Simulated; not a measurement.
Crystal: PbO (Litharge).

```
Pb O
1.0
     3.99000    0.00000    0.00000
     0.00000    3.99000    0.00000
     0.00000    0.00000    5.01000
Pb O
2 2
Direct
  0.50000 0.00000 0.76000
  0.00000 0.50000 0.24000
  0.50000 0.50000 0.00000
  0.00000 0.00000 0.00000
```

Base run:

| Property | Result |
| --- | --- |
| Program | unnamed code |
| Functional | PBEsol |
| Potentials or basis | all-electron PAW datasets made for the crystal |
| Cutoff | 320 eV |
| Density cutoff | 1280 eV |
| k mesh | 7 × 7 × 6 |
| Occupations | fermi-dirac, width 0.05 eV |
| Spin | no spin polarisation |

Its results: pressure -0.9 GPa; largest force 0.326 eV/Å.

Problem. The run is repeated on the same cell with these changes: potentials or basis from all-electron PAW datasets made for the crystal to all-electron LAPW, non-relativistic; cutoff from 320 eV to 294 eV; density cutoff from 1280 eV to 1177 eV. What comes out?

Solution. Pressure -3.2 GPa; largest force 0.037 eV/Å.

Caveats: relativity is left out, which matters for the heavier elements (some runs).

Not every run made on this cell is shown here.

Of two timed runs behind this (PBEsol band structure; inputs of 4 atoms), the shorter needed 18 s of wall time and the longer 51 s, on 2 threads of Arm Neoverse V1. The hosts were shared, so the times are rough. The program was a development build.
